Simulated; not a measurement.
Set up this calculation, as the native input.

```yaml
Task: elastic constants
Functional: PBEsol
Potentials_or_basis: built-in PAW earlier set
Cutoff: "590 eV (not typed: the program's choice for these potentials)"
k_mesh: 8 × 8 × 8
Occupations: fermi-dirac, width 0.05 eV
Spin: no spin polarisation
Atoms_under_strain: clamped
```

The system is Ac.

```xyz
1
Lattice="0.0000 2.6555 2.6555 2.6555 0.0000 2.6555 2.6555 2.6555 0.0000" Properties=species:S:1:pos:R:3 pbc="T T T"
Ac    0.0000    0.0000    0.0000
```

The input as run:

input.yaml

```yaml
crystal:
  lattice:
    - [0.0, 2.6555, 2.6555]
    - [2.6555, 0.0, 2.6555]
    - [2.6555, 2.6555, 0.0]
  atoms:
    - { symbol: Ac, position: [0.0, 0.0, 0.0] }
hamiltonian:
  xc: pbesol
  pseudopotentials: { kind: paw }
kpoints:
  mp_grid: { grid: [8, 8, 8] }
scf:
  occupations: { method: fermi_dirac, width: 0.05 }
output:
  forces: true
  stress: true
elastic:
  mode: clamped_ion
  stencil: two_point
```

Potentials or basis: built-in PAW earlier set.

The run is started by

```bash
$ dft run input.yaml --threads 2 --pin off --max-ram 5632MiB --backend cpu --events-out ev --progress --plain --runs-dir out
```

Results of the run:

```json
{"Pressure": "3.5 GPa", "Band gap on the k mesh": "none (metal or under the smearing width)", "Elastic constants C11, C12, C44": "48, 31, 26 GPa", "Voigt bulk modulus": "37 GPa"}
```

Caveat: the cell is more than 3 GPa from zero pressure, which shifts response properties; elastic constants of metals need much finer meshes, so these are rough; spin-orbit coupling is left out, which moves the levels of the heavy elements; the PAW data sets come from PBE, with cores solved anew for the run's functional, which leaves a small shift of forces and pressure.

It took 11 s on 2 threads of Arm Neoverse V1 (shared host), peak memory 0.45 GiB.
